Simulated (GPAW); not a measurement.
Runs of GPAW 26.7.0 on Cu. It takes space group Cmcm (No. 63, orthorhombic). The conventional cell has a = 2.437 Å, b = 7.953 Å, c = 2.475 Å, α = 90.00°, β = 90.00°, γ = 90.00°. Cu (site symmetry m2m) has 10 Cu at 2.44 to 2.54 Å as nearest neighbours. This isn't the form of Cu at room conditions, which is fcc.

```csv
task,level,potentials or basis,cell,k mesh,cutoff (eV),optimizer,fmax,max steps,convergence,supercell,mesh quality,gap on the mesh (eV),pressure (GPa),relaxed volume (Å³/atom),largest force (eV/Å)
relaxation of cell and atoms,PBEsol+D3(BJ),"PAW data sets generated in the run's folder for this functional, pw",relaxed,8 × 8 × 7,600,BFGS,0.02 eV/Å,60,density=1e-05 forces=0.0001,-,coarse,none,-0.1,(a),0.01
phonons,PBEsol+D3(BJ)+ATM,"PAW data sets generated in the run's folder for this functional, pw",relaxed,11 × 11 × 11,510,-,-,-,density=1e-06 eigenstates=1e-09,1 × 1 × 1,not flagged,none,0.0,-,-
relaxation of cell and atoms,PBEsol+D3(BJ)+ATM,"PAW data sets generated in the run's folder for this functional, pw",relaxed,8 × 8 × 7,600,BFGS,0.02 eV/Å,60,density=1e-05 forces=0.0001,-,coarse,none,-0.1,11.62,0.01
band structure,LDA,"the program's PAW data sets (release 1.2.1) made for this functional, pw",as given,9 × 9 × 9,600,-,-,-,-,-,not flagged,-,(b),-,0.03
band structure,PBEsol,"PAW data sets generated in the run's folder for this functional, pw",as given,9 × 9 × 9,600,-,-,-,-,-,not flagged,-,0.3,-,0.02
relaxation of cell and atoms,PBEsol,"PAW data sets generated in the run's folder for this functional, pw",relaxed,8 × 8 × 7,600,BFGS,0.02 eV/Å,60,density=1e-05 forces=0.0001,-,coarse,none,0.0,12.02,-
optical spectrum,LDA,"the program's PAW data sets (release 1.2.1) made for this functional, pw",as given,9 × 9 × 9,450,-,-,-,-,-,not flagged,none,-,-,-
```

Alike in all rows: no spin polarisation; smearing fermi-dirac 0.05 eV.

Question: Fill in the values left out.

Answer: (a) 11.49; (b) -6.4.

Caveats: some runs use coarse meshes; with this Cu data set, volumes or pressures lay over 1.5 % or 2 GPa off other programs in two to four cells of ten (some runs); the real-space grid changes only in steps as the cell moves (some runs); pairwise dispersion overbinds metals, which lowers pressure and volume (some runs); the cutoff is short for stress and forces, so pressures can be off by a GPa or more (some runs); the intraband term hangs on this k mesh (some runs); the long-wavelength limit can be off by several per cent where d states take part (some runs).

A k mesh can miss the band edges.

A gap of «none» marks a metal or a gap under the smearing width.

Not every run made on this cell is shown here.

Time and hardware: 7 timed runs behind this took 1.7 to 29 min of wall time each (median 3.3 min), on one thread of various Arm Neoverse and Intel Xeon processors. Of these: PBEsol band structure, 1.7 min; LDA band structure, 1.9 min; PBEsol cell relaxation, 2.5 min; PBEsol+D3(BJ) cell relaxation, 3.3 min. The times give a sense of scale, and aren't a controlled comparison. The hosts were shared, so the times are rough.
